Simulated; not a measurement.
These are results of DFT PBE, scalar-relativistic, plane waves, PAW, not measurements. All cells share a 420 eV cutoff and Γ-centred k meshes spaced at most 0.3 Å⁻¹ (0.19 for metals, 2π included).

All energies are static (0 K, no zero-point motion). Larger cells and other orderings weren't all tried, so the list isn't exhaustive. The k mesh leaves about 4 meV/atom of noise in metals. Spin–orbit coupling is left out. No run is spin-polarised.

4 distinct structures were compared, and only named types are asked about.

Which is lower for RbHg₂, the AlB2 or the fluorite structure, and by how much?

The AlB2 structure, by 165 meV/atom. It takes 39.4 Å³/atom against 49.3.

Which is lower for RbHg₂, the cubic Laves (C15) or the AlB2 structure, and by how much?

The AlB2 structure, by 43 meV/atom. It takes 39.4 Å³/atom against 35.3.

Which is lower for RbHg₂, the fluorite or the cubic Laves (C15) structure, and by how much?

The cubic Laves (C15) structure, by 122 meV/atom. It takes 35.3 Å³/atom against 49.3.

Time and hardware: 6 of the runs behind this (PBE cell relaxation; inputs of 2 to 6 atoms) took 25 s to 7.9 min of wall time each (median 55 s), on 1 to 2 threads of Intel Xeon 6975P-C (Granite Rapids), where recorded. Some hosts were shared, and the program was a development build.
